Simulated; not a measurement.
ZnS: from supercell energies to defect levels (Mg on the Zn site)

All numbers below come from DFT PBE, scalar-relativistic, plane waves, PAW. Run with 420 eV cutoff, 2×2×2 k-mesh, shifted by half a step, Gaussian smearing of 0.01 eV, collinear spin in charge +1, -1 alone.

Host crystal, relaxed:

```
Zn S
1.0
     0.00000    2.72115    2.72115
     2.72115    0.00000    2.72115
     2.72115    2.72115    0.00000
Zn S
1 1
Direct
  0.00000 0.00000 0.00000
  0.25000 0.25000 0.25000
```

The Mg on the Zn site was set at (0.000, 0.000, 0.000) of the host cell, in a supercell of 32 sites (645 Å³), relaxed at fixed cell in each charge q. The host's Kohn–Sham gap is 2.02 eV and its static dielectric constant 9.4 (mean). For each charge: the supercell's free energy over the neutral one with q electrons exchanged at the valence band top, F(q) − F(0) + qE_v; the image-charge term; and the term that aligns the potential far from the defect with the host's.

| q | F(q) − F(0) + qE_v (eV) | image charge (eV) | alignment (eV) |
| --- | --- | --- | --- |
| +1 | 0.438 | 0.257 | -0.187 |
| 0 | 0.000 | 0.000 | 0.000 |
| -1 | 3.195 | 0.257 | -0.049 |

Add the terms and find the levels between neighbouring charges, ε(q/q′) = [A(q′) − A(q)]/(q − q′), with and without the two corrections.

A(q): 0.508 eV for +1, 0.000 eV for 0, 3.403 eV for -1.
```csv
level,corrected (eV over E_v),uncorrected (eV)
(+1/0),-0.51,-0.44
(0/-1),3.40,3.20
```

As a check, a point charge in a simple cubic cell of this volume has q²αe²/(2εL) = 0.252 q² eV (e² = 14.40 eV Å, α = 2.837, L = 8.64 Å); the shape of the real cell can change it somewhat. The term grows as q², so it pushes donor levels down and acceptor levels up. The program doubts the alignment for q = +1, -1, so levels beside it are uncertain by about that term.

Which of these charges is lowest with the Fermi level at the valence band top, at mid-gap and at the conduction band bottom?

The line A(q) + qE_F that lies lowest gives the charge: 0 at E_F = 0.00 eV, 0 at E_F = 1.01 eV, 0 at E_F = 2.02 eV. (+1/0) and (0/-1) fall outside this Kohn–Sham gap, so the change of charge isn't reached within it; the real gap is usually wider and may hold a localised level, while a level that comes from a carrier in the host's bands only marks the band edge and moves with it. In charge +1, -1 the cell has partly filled levels, from a carrier spread over the host's bands, a defect level that the small cell broadens into a band, or a degenerate defect level that the symmetric start can't split, so the levels beside it are doubtful. In charge +1 the extra carrier may sit in the host's bands, sampled away from their edge; a term of -0.51 eV would put the level beside it at that edge (it also undoes corrections that don't apply to a spread carrier) and isn't included above. In charge -1 the extra carrier may sit in the host's bands, sampled away from their edge; a term of -1.39 eV would put the level beside it at that edge (it also undoes corrections that don't apply to a spread carrier) and isn't included above. Charges beyond those computed could lie lower near the band edges.

The neutral defect forms at -1.13 eV with atoms taken from and returned to the elements. What are the formation energies at those three Fermi levels, and what share of sites would hold the defect at 1200 K with E_F at mid-gap, if the host still stood at that temperature?

E_f = E_f(0) + A(q) + qE_F = -1.13, -1.13, -1.13 eV. With E_f this low the dilute formula fails: it would go in as a solid solution, not as isolated defects, or these chemical potentials lie outside the host's range of stability. Both elements stand at their elemental potentials, a limit that the host or competing compounds often put out of reach. The small cell and the narrow Kohn–Sham gap leave errors of tenths of an eV or more.

Run times: 7 of the runs behind this (inputs of 2 to 32 atoms) took 5.3 to 87 s of wall time each (median 25 s), on 1 to 10 threads of Arm Neoverse V1 or Intel Xeon Platinum 8259CL (Skylake/Cascade Lake), where recorded. Among them: PBE single point, 16 s on 4 threads; PBE relaxation (3 runs), 51 to 87 s each on 4 threads. Launch command of the longest: `dft run input.yaml --threads 4 --pin off --max-ram 6144MiB --backend cpu --events-out ev --progress --plain --runs-dir out`. Each time covers all that its run computed. Some machines were shared, and the program was a development build.
